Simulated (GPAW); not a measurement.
# Cu (P-1) in GPAW: a series of runs

Aim: see how the results for Cu move with the level of theory and the settings. Levels: PBEsol+D4, PBE. Tasks: relaxation of cell and atoms, single point.

Everything below comes from runs of GPAW 26.7.0. Logs are shortened: lines on timing, memory, paths and dates and some standing lists are left out, and cuts for length are marked. The log counts tension as positive stress, the text compression.

### Step 1. The cell of the first run

The typed cell holds 1 atom: a = 2.479 Å, b = 2.477 Å, c = 2.450 Å, α = 108.63°, β = 107.81°, γ = 112.70°.

This isn't the form of Cu at room conditions, which is fcc.

### Step 2. Relaxation of cell and atoms, PBEsol+D4 (cell sheared at random, sigma 0.01, atoms nudged by 0.01 Å)

run.py

```python
from ase.calculators.mixing import SumCalculator
from ase.filters import FrechetCellFilter
from ase.io import read, write
from ase.optimize import BFGS
from dftd4.ase import DFTD4
from gpaw import GPAW, PW, setup_paths

setup_paths.insert(0, '.')

atoms = read('Cu.xyz')

calc = GPAW(mode=PW(600),
            xc='PBEsol',
            kpts={'size': (8, 8, 8), 'gamma': True},
            occupations={'name': 'fermi-dirac', 'width': 0.05},
            nbands=14,
            convergence={'density': 1e-05, 'forces': 0.0001},
            maxiter=150,
            txt='gpaw.txt')
atoms.calc = SumCalculator([calc, DFTD4(method='pbesol')])
opt = BFGS(FrechetCellFilter(atoms), trajectory='relax.traj', logfile='-')
done = opt.run(fmax=0.02, steps=60)
calc.write('gs.gpw')
write('result.traj', atoms)
print('Converged:', done)
print('Cell:', atoms.cell.cellpar().round(4))
print('Volume:', round(atoms.get_volume(), 4))
print(atoms.get_scaled_positions().round(5))
```

Cu.xyz

```xyz
1
Lattice="-1.4539857600 1.4643106900 1.3739820400 1.4487133000 -1.4679854000 1.3723068300 1.4251542200 1.4391538600 -1.3778349000" Properties=species:S:1:pos:R:3 pbc="T T T"
Cu     0.0000000000      0.0000000000      0.0000000000
```

Potentials or basis: PAW data sets generated in the run's folder for this functional, pw.

The run is started by

```console
gpaw-setup -f PBEsol Cu
OMP_NUM_THREADS=1 python run.py
```

gpaw.txt:

```text
__  _  _
 | _ |_)|_||  |
 |__||  | ||/\| - 26.7.0

Input parameters:
  mode=PW(ecut=600.0),
  convergence={'density': 1e-05, 'forces': 0.0001},
  kpts=MonkhorstPack(size=(8, 8, 8), gamma=True),
  maxiter=150,
  nbands=14,
  occupations=Occupations(name='fermi-dirac', width=0.05),
  xc=XC(name='PBEsol')

Diagonalizing LCAO Hamiltonian
Converting LCAO to pw mode

       Cu

Atoms  # Å, Bohr magnetons
|   | symbol |        x |        y |        z |    initial magnetic moments |
|---|--------|----------|----------|----------|-----------------------------|
| 0 |     Cu | 0.000000 | 0.000000 | 0.000000 | ( 0.0000,  0.0000,  0.0000) |

Unit cell  # Å
| periodic |         x |         y |         z |  lengths |     angles |
|----------|-----------|-----------|-----------|----------|------------|
|      yes | -1.453986 |  1.464311 |  1.373982 | 2.479134 | 108.632335 |
|      yes |  1.448713 | -1.467985 |  1.372307 | 2.477292 | 107.814216 |
|      yes |  1.425154 |  1.439154 | -1.377835 | 2.449624 | 112.704173 |
[... 117 lines left out ...]
SCF iterations
|iter     | |      energy | eigst |  dens |force |
|---------|-|-------------|-------|-------|------|
|iter:   1| |   -5.215733 | -0.44 |       |      |
|iter:   2| |   -4.812251 | -3.03 | -0.88 |      |
|iter:   3| |   -4.172715 | -1.93 | -0.97 |      |
|iter:   4| |   -4.162393 | -3.92 | -1.83 |      |
|iter:   5| |   -4.154963 | -3.60 | -1.96 |      |
|iter:   6| |   -4.154984 | -6.37 | -3.48 |      |
|iter:   7| |   -4.154985c| -6.15 | -3.61 |      |
|iter:   8| |   -4.154985c| -8.38c| -4.38 |      |
|iter:   9| |   -4.154984c| -8.81c| -4.72 |      |
|iter:  10| |   -4.154984c| -9.67c| -5.72c|      |
|iter:  11| |   -4.154984c|-10.25c| -6.18c| -infc|

Converged in 11 steps
Energy contributions relative to reference atoms: (reference = -44984.480490)

Energy contributions:
  Kinetic:         -13.285104
  Coulomb:          10.696535
  Zero:              0.059169
  External:          0.000000
  Xc:               -1.621616
  Entropy:          -0.007934
  Spinorbit:         0.000000
  ----------------------------
  Free energy:      -4.158951
  Extrapolated:     -4.154984
[... 37 lines left out ...]
Interpolating wave functions to new cell

       Cu

Atoms  # Å, Bohr magnetons
|   | symbol |         x |         y |         z |    initial magnetic moments |
|---|--------|-----------|-----------|-----------|-----------------------------|
| 0 |     Cu | -0.000000 | -0.000000 | -0.000000 | ( 0.0000,  0.0000,  0.0000) |

Unit cell  # Å
| periodic |         x |         y |         z |  lengths |     angles |
|----------|-----------|-----------|-----------|----------|------------|
|      yes | -1.445573 |  1.458118 |  1.369767 | 2.468208 | 108.701342 |
|      yes |  1.440458 | -1.461702 |  1.368152 | 2.466441 | 107.760995 |
|      yes |  1.421440 |  1.437481 | -1.373516 | 2.444052 | 112.601022 |

Number of symmetries: 2
Symmetry operations  # r_c * U_cc + t_c -> r_c
|   | kind |            matrix            |
|---|------|------------------------------|
| 0 |  E   |  1, 0, 0,  0, 1, 0,  0, 0, 1 |
| 1 |  i   | -1, 0, 0,  0,-1, 0,  0, 0,-1 |
[... 174 lines left out ...]
Interpolating wave functions to new cell

       Cu

Atoms  # Å, Bohr magnetons
|   | symbol |         x |         y |         z |    initial magnetic moments |
|---|--------|-----------|-----------|-----------|-----------------------------|
| 0 |     Cu | -0.000000 | -0.000000 | -0.000000 | ( 0.0000,  0.0000,  0.0000) |

Unit cell  # Å
| periodic |         x |         y |         z |  lengths |     angles |
|----------|-----------|-----------|-----------|----------|------------|
|      yes | -1.431131 |  1.449523 |  1.364669 | 2.451852 | 108.879899 |
|      yes |  1.426364 | -1.452886 |  1.363160 | 2.450224 | 107.617533 |
|      yes |  1.416966 |  1.438419 | -1.368165 | 2.438999 | 112.376595 |

Number of symmetries: 2
Symmetry operations  # r_c * U_cc + t_c -> r_c
|   | kind |            matrix            |
|---|------|------------------------------|
| 0 |  E   |  1, 0, 0,  0, 1, 0,  0, 0, 1 |
| 1 |  i   | -1, 0, 0,  0,-1, 0,  0, 0,-1 |
[... 175 lines left out ...]
Interpolating wave functions to new cell

       Cu

Atoms  # Å, Bohr magnetons
|   | symbol |         x |         y |         z |    initial magnetic moments |
|---|--------|-----------|-----------|-----------|-----------------------------|
| 0 |     Cu | -0.000000 | -0.000000 | -0.000000 | ( 0.0000,  0.0000,  0.0000) |

Unit cell  # Å
| periodic |         x |         y |         z |  lengths |     angles |
|----------|-----------|-----------|-----------|----------|------------|
|      yes | -1.426292 |  1.448934 |  1.364540 | 2.448610 | 109.001083 |
|      yes |  1.421710 | -1.452144 |  1.363046 | 2.447014 | 107.505747 |
|      yes |  1.416491 |  1.441899 | -1.367863 | 2.440609 | 112.282264 |

Number of symmetries: 2
Symmetry operations  # r_c * U_cc + t_c -> r_c
|   | kind |            matrix            |
|---|------|------------------------------|
| 0 |  E   |  1, 0, 0,  0, 1, 0,  0, 0, 1 |
| 1 |  i   | -1, 0, 0,  0,-1, 0,  0, 0,-1 |
[... 173 lines left out ...]
Interpolating wave functions to new cell

       Cu

Atoms  # Å, Bohr magnetons
|   | symbol |         x |         y |        z |    initial magnetic moments |
|---|--------|-----------|-----------|----------|-----------------------------|
| 0 |     Cu | -0.000000 | -0.000000 | 0.000000 | ( 0.0000,  0.0000,  0.0000) |

Unit cell  # Å
| periodic |         x |         y |         z |  lengths |     angles |
|----------|-----------|-----------|-----------|----------|------------|
|      yes | -1.310582 |  1.453022 |  1.364068 | 2.385283 | 112.306624 |
|      yes |  1.310866 | -1.451901 |  1.362643 | 2.383943 | 104.224897 |
|      yes |  1.403968 |  1.540870 | -1.362530 | 2.490360 | 110.258056 |

Number of symmetries: 2
Symmetry operations  # r_c * U_cc + t_c -> r_c
|   | kind |            matrix            |
|---|------|------------------------------|
| 0 |  E   |  1, 0, 0,  0, 1, 0,  0, 0, 1 |
| 1 |  i   | -1, 0, 0,  0,-1, 0,  0, 0,-1 |
[... 175 lines left out ...]
Interpolating wave functions to new cell

       Cu

Atoms  # Å, Bohr magnetons
|   | symbol |         x |         y |        z |    initial magnetic moments |
|---|--------|-----------|-----------|----------|-----------------------------|
| 0 |     Cu | -0.000000 | -0.000000 | 0.000000 | ( 0.0000,  0.0000,  0.0000) |

Unit cell  # Å
| periodic |         x |         y |         z |  lengths |     angles |
|----------|-----------|-----------|-----------|----------|------------|
|      yes | -1.377957 |  1.454972 |  1.366683 | 2.425599 | 110.505549 |
|      yes |  1.375522 | -1.456423 |  1.365372 | 2.424350 | 106.040061 |
|      yes |  1.410345 |  1.485947 | -1.368031 | 2.463457 | 111.429063 |

Number of symmetries: 2
Symmetry operations  # r_c * U_cc + t_c -> r_c
|   | kind |            matrix            |
|---|------|------------------------------|
| 0 |  E   |  1, 0, 0,  0, 1, 0,  0, 0, 1 |
| 1 |  i   | -1, 0, 0,  0,-1, 0,  0, 0,-1 |
[... 175 lines left out ...]
Interpolating wave functions to new cell

       Cu

Atoms  # Å, Bohr magnetons
|   | symbol |         x |         y |        z |    initial magnetic moments |
|---|--------|-----------|-----------|----------|-----------------------------|
| 0 |     Cu | -0.000000 | -0.000000 | 0.000000 | ( 0.0000,  0.0000,  0.0000) |

Unit cell  # Å
| periodic |         x |         y |         z |  lengths |     angles |
|----------|-----------|-----------|-----------|----------|------------|
|      yes | -1.354963 |  1.462722 |  1.367437 | 2.417719 | 111.329394 |
|      yes |  1.353689 | -1.463317 |  1.366323 | 2.416735 | 105.192163 |
|      yes |  1.404804 |  1.508480 | -1.367822 | 2.473848 | 111.129510 |

Number of symmetries: 2
Symmetry operations  # r_c * U_cc + t_c -> r_c
|   | kind |            matrix            |
|---|------|------------------------------|
| 0 |  E   |  1, 0, 0,  0, 1, 0,  0, 0, 1 |
| 1 |  i   | -1, 0, 0,  0,-1, 0,  0, 0,-1 |
[... 502 lines left out ...]
SCF iterations
|iter     | |      energy | eigst |  dens |force |
|---------|-|-------------|-------|-------|------|
|iter:   1| |   -4.171603 | -1.32 |       |      |
|iter:   2| |   -4.171516 | -5.19 | -2.38 |      |
|iter:   3| |   -4.170780c| -4.65 | -2.41 |      |
|iter:   4| |   -4.170734c| -5.59 | -2.99 |      |
|iter:   5| |   -4.170732c| -7.26 | -3.76 |      |
|iter:   6| |   -4.170733c| -8.07c| -4.06 |      |
|iter:   7| |   -4.170733c| -8.10c| -4.82 |      |
|iter:   8| |   -4.170733c| -9.16c| -5.73c|      |
|iter:   9| |   -4.170733c|-10.10c| -6.39c| -infc|

Converged in 9 steps
Energy contributions relative to reference atoms: (reference = -44984.480490)

Energy contributions:
  Kinetic:         -12.662445
  Coulomb:          10.204233
  Zero:              0.060578
  External:          0.000000
  Xc:               -1.771374
  Entropy:          -0.003450
  Spinorbit:         0.000000
  ----------------------------
  Free energy:      -4.172458
  Extrapolated:     -4.170733
[... 625 lines left out ...]
Interpolating wave functions to new cell

       Cu

Atoms  # Å, Bohr magnetons
|   | symbol |         x |        y |        z |    initial magnetic moments |
|---|--------|-----------|----------|----------|-----------------------------|
| 0 |     Cu | -0.000000 | 0.000000 | 0.000000 | ( 0.0000,  0.0000,  0.0000) |

Unit cell  # Å
| periodic |         x |         y |         z |  lengths |     angles |
|----------|-----------|-----------|-----------|----------|------------|
|      yes | -1.269849 |  1.809052 |  1.232791 | 2.530802 | 119.446739 |
|      yes |  1.269625 | -1.810397 |  1.231617 | 2.531080 |  89.913880 |
|      yes |  1.241009 |  1.716032 | -1.232307 | 2.450193 | 121.731714 |

Number of symmetries: 2
Symmetry operations  # r_c * U_cc + t_c -> r_c
|   | kind |            matrix            |
|---|------|------------------------------|
| 0 |  E   |  1, 0, 0,  0, 1, 0,  0, 0, 1 |
| 1 |  i   | -1, 0, 0,  0,-1, 0,  0, 0,-1 |
[... 934 lines left out ...]
|          2 |         5.035 |     2.000 |
|          3 |         5.549 |     2.000 |
|          4 |         5.777 |     2.000 |
|          5 |         6.487 |     2.000 |
|          6 |        31.040 |     0.000 |
|          7 |        31.690 |     0.000 |
|          8 |        33.907 |     0.000 |
|          9 |        34.442 |     0.000 |
|         10 |        35.570 |     0.000 |
|         11 |        36.120 |     0.000 |
|         12 |        36.356 |     0.000 |
|         13 |        37.747 |     0.000 |

No gap
No difference between direct/indirect transitions

Stress tensor  # eV/Ang^3
|         x |        y |         z |
|-----------|----------|-----------|
| -0.024562 | 0.008514 |  0.000993 |
|  0.008514 | 0.088416 |  0.000192 |
|  0.000993 | 0.000192 | -0.157290 |

Forces  # eV/Ang
|       x |       y |       z |
|---------|---------|---------|
| 0.00000 | 0.00000 | 0.00000 |  # Cu   0

Interpolating wave functions to new cell
[... 575 lines left out ...]
Stress tensor  # eV/Ang^3
|         x |         y |         z |
|-----------|-----------|-----------|
| -0.026373 |  0.000463 |  0.000040 |
|  0.000463 | -0.026857 |  0.000164 |
|  0.000040 |  0.000164 | -0.026935 |

Forces  # eV/Ang
|       x |       y |       z |
|---------|---------|---------|
| 0.00000 | 0.00000 | 0.00000 |  # Cu   0

# Writing to gs.gpw (mode='')
```

Wall time 6.7 min (1 thread of Arm Neoverse V2, shared host); peak memory 0.29 GiB.

Results:

```yaml
Free_energy: -4.5355 eV
Relaxed_volume: 11.23 Å³/atom
Relaxed_cell: a = 2.513 Å, b = 2.512 Å, c = 2.514 Å, α = 119.94°, β = 90.04°, γ = 119.97°
Space_group_after_relaxing_to_0.05_Å: Fm-3m (No. 225)
Energy_gained_by_relaxing: 44.5 meV/atom
Ionic_steps: 20
Pressure_after_relaxing: 0.0 GPa
Band_gap_on_the_k_mesh: none (metal or under the smearing width)
Dispersion_energy_per_atom: -0.339 eV
```

The path:
| step | energy change (eV) | largest force (eV/Å) | pressure (GPa) | volume (Å³) |
| --- | --- | --- | --- | --- |
| 1 | 0.0000 | 0.0000 | -3.23 | 11.46 |
| 2 | -0.0020 | 0.0000 | -1.64 | 11.34 |
| 3 | -0.0030 | 0.0000 | 0.53 | 11.20 |
| 4 | -0.0033 | 0.0000 | 0.69 | 11.19 |
| 5 | -0.0075 | 0.0000 | 3.21 | 11.07 |
| 6 | -0.0088 | 0.0000 | 0.71 | 11.19 |
| 7 | -0.0119 | 0.0000 | 0.63 | 11.20 |
| 8 | -0.0172 | 0.0000 | 0.23 | 11.25 |
| 9 | -0.0209 | 0.0000 | -0.25 | 11.26 |
| 10 | -0.0274 | 0.0000 | -0.61 | 11.28 |
| 11 | -0.0338 | 0.0000 | -0.62 | 11.28 |
| 12 | -0.0346 | 0.0000 | -0.20 | 11.25 |
| 13 | -0.0334 | 0.0000 | 5.66 | 10.90 |
| 14 | -0.0400 | 0.0000 | 1.58 | 11.13 |
| 15 | -0.0408 | 0.0000 | 1.16 | 11.15 |
| 16 | -0.0436 | 0.0000 | -0.01 | 11.23 |
| 17 | 0.1056 | 0.0000 | 0.87 | 11.55 |
| 18 | -0.0443 | 0.0000 | -0.46 | 11.26 |
| 19 | -0.0444 | 0.0000 | -0.36 | 11.25 |
| 20 | -0.0445 | 0.0000 | -0.04 | 11.23 |

Final structure:
```
Cu
1.0
    -1.23958    1.78735    1.25765
     1.24018   -1.78764    1.25597
     1.27510    1.76553   -1.25580
Cu
1
Direct
  0.00000 0.00000 0.00000
```

Caveat: the k mesh is coarse (spacing up to 0.40 Å⁻¹), so the values aren't converged; with this Cu data set, volumes or pressures lay over 1.5 % or 2 GPa off other programs in two to four cells of ten; the real-space grid changes only in steps as the cell moves; pairwise dispersion overbinds metals, which lowers pressure and volume.

### Step 3. Single point, PBE (strain = 0.02; cell sheared at random, sigma 0.01, atoms nudged by 0.01 Å)

run.py

```python
from ase import Atoms
from ase.dft.bandgap import bandgap
from ase.io import write
from ase.units import GPa
from gpaw import GPAW, PW

atoms = Atoms(['Cu'],
              cell=[[-1.4393426531, 1.4497708324, 1.37398204],
                    [1.434033446, -1.453498267, 1.37230683],
                    [1.4395457586, 1.4534054022, -1.3778349]],
              scaled_positions=[[0.0, 0.0, 0.0]],
              pbc=True)

calc = GPAW(mode=PW(600),
            xc='PBE',
            kpts={'size': (13, 13, 13), 'gamma': True},
            occupations={'name': 'fermi-dirac', 'width': 0.05},
            nbands=14,
            convergence={'density': 1e-05, 'energy': 1e-05},
            maxiter=150,
            txt='gpaw.txt')
atoms.calc = calc
energy = atoms.get_potential_energy()
forces = atoms.get_forces()
stress = atoms.get_stress()
calc.write('gs.gpw')
write('result.traj', atoms)
print(f'Energy: {energy:.6f} eV')
print('Forces (eV/A):')
print(forces.round(4))
print('Stress (GPa):', (stress / GPa).round(3))
print('Fermi level:', round(calc.get_fermi_level(), 4), 'eV')
print(f'Gap: {bandgap(calc)[0]:.4f} eV, direct: {bandgap(calc, direct=True)[0]:.4f} eV')
```

Potentials or basis: GPAW PAW data sets (gpaw-data 1.2.1), pw.

The run is started by

```console
OMP_NUM_THREADS=1 python run.py
```

gpaw.txt:

```text
__  _  _
 | _ |_)|_||  |
 |__||  | ||/\| - 26.7.0

Input parameters:
  mode=PW(ecut=600.0),
  convergence={'density': 1e-05, 'energy': 1e-05},
  kpts=MonkhorstPack(size=(13, 13, 13), gamma=True),
  maxiter=150,
  nbands=14,
  occupations=Occupations(name='fermi-dirac', width=0.05),
  xc=XC(name='PBE')

Diagonalizing LCAO Hamiltonian
Converting LCAO to pw mode

       Cu

Atoms  # Å, Bohr magnetons
|   | symbol |        x |        y |        z |    initial magnetic moments |
|---|--------|----------|----------|----------|-----------------------------|
| 0 |     Cu | 0.000000 | 0.000000 | 0.000000 | ( 0.0000,  0.0000,  0.0000) |

Unit cell  # Å
| periodic |         x |         y |         z |  lengths |     angles |
|----------|-----------|-----------|-----------|----------|------------|
|      yes | -1.439343 |  1.449771 |  1.373982 | 2.461985 | 108.636146 |
|      yes |  1.434033 | -1.453498 |  1.372307 | 2.460149 | 107.817476 |
|      yes |  1.439546 |  1.453405 | -1.377835 | 2.466396 | 112.171955 |

Number of symmetries: 2
Symmetry operations  # r_c * U_cc + t_c -> r_c
|   | kind |            matrix            |
|---|------|------------------------------|
| 0 |  E   |  1, 0, 0,  0, 1, 0,  0, 0, 1 |
| 1 |  i   | -1, 0, 0,  0,-1, 0,  0, 0,-1 |

BZ-sampling:
  Number of BZ points: 2197
  Number of IBZ points: 1099

  Monkhorst-Pack size: [13, 13, 13]
  Monkhorst-Pack shift: [0, 0, 0]

K-points  # in reciprocal-cell coordinates
[... 89 lines left out ...]

xc functional:
  name: PBE with 2 nearest neighbor stencil

convergence criteria:
- Maximum integral of absolute [dens]ity change: 1e-05 electrons / valence electron
- Maximum [total energy] change in last 3 cyles: 1e-05 eV / valence electron
- Maximum integral of absolute [eigenst]ate change: 4e-08 eV^2 / valence electron
maximum number of iterations: 150

SCF iterations
|iter     | |      energy | eigst |  dens |
|---------|-|-------------|-------|-------|
|iter:   1| |   -4.581071 | -0.44 |       |
|iter:   2| |   -4.220764 | -3.02 | -0.90 |
|iter:   3| |   -3.643242 | -1.93 | -1.00 |
|iter:   4| |   -3.632968 | -4.01 | -1.82 |
|iter:   5| |   -3.625665 | -3.49 | -1.96 |
|iter:   6| |   -3.625673 | -6.49 | -3.51 |
|iter:   7| |   -3.625672c| -6.06 | -3.52 |
|iter:   8| |   -3.625672c| -7.50c| -4.72 |
|iter:   9| |   -3.625672c| -8.48c| -5.36c|

Converged in 9 steps
Energy contributions relative to reference atoms: (reference = -45021.451841)

Energy contributions:
  Kinetic:         -10.495947
  Coulomb:           8.183741
  Zero:              0.053700
  External:          0.000000
  Xc:               -1.365890
  Entropy:          -0.002551
  Spinorbit:         0.000000
  ----------------------------
  Free energy:      -3.626947
  Extrapolated:     -3.625672

dipole moment: (-3.127480, -3.161151, -2.984035)  # |e|*Ang

Fermi level: 8.400
Eigenvalues  # (at kpt = [0.000, 0.000, 0.000])
| band index |      eig [eV] | occ [0-2] |
|------------|---------------|-----------|
|          0 |        -1.157 |     2.000 |
|          1 |         5.134 |     2.000 |
|          2 |         5.325 |     2.000 |
|          3 |         5.360 |     2.000 |
|          4 |         6.192 |     2.000 |
|          5 |         6.415 |     2.000 |
|          6 |        33.624 |     0.000 |
|          7 |        33.769 |     0.000 |
|          8 |        35.065 |     0.000 |
|          9 |        37.303 |     0.000 |
|         10 |        37.305 |     0.000 |
|         11 |        37.607 |     0.000 |
|         12 |        37.622 |     0.000 |
|         13 |        38.392 |     0.000 |

No gap
No difference between direct/indirect transitions

Forces  # eV/Ang
|       x |       y |       z |
|---------|---------|---------|
| 0.00000 | 0.00000 | 0.00000 |  # Cu   0

Stress tensor  # eV/Ang^3
|         x |         y |         z |
|-----------|-----------|-----------|
| -0.053234 |  0.000006 | -0.002685 |
|  0.000006 | -0.058425 | -0.001990 |
| -0.002685 | -0.001990 | -0.056088 |

# Writing to gs.gpw (mode='')
```

stdout:

```text
Energy: -3.625672 eV
Forces (eV/A):
[[0. 0. 0.]]
Stress (GPa): [-8.529e+00 -9.361e+00 -8.986e+00 -3.190e-01 -4.300e-01  1.000e-03]
Fermi level: 8.3995 eV
Gap: 0.0000 eV, direct: 0.0000 eV
```

Wall time 79 s (1 thread of Arm Neoverse V2, shared host); peak memory 0.29 GiB.

What came out:

```
Free energy            : -3.6269 eV
Pressure               : 9.0 GPa
Band gap on the k mesh : none (metal or under the smearing width)
```

Caveat: with this Cu data set, volumes or pressures lay over 1.5 % or 2 GPa off other programs in two to four cells of ten; the density grid can change from cell to cell, which puts small steps into energies and stress.
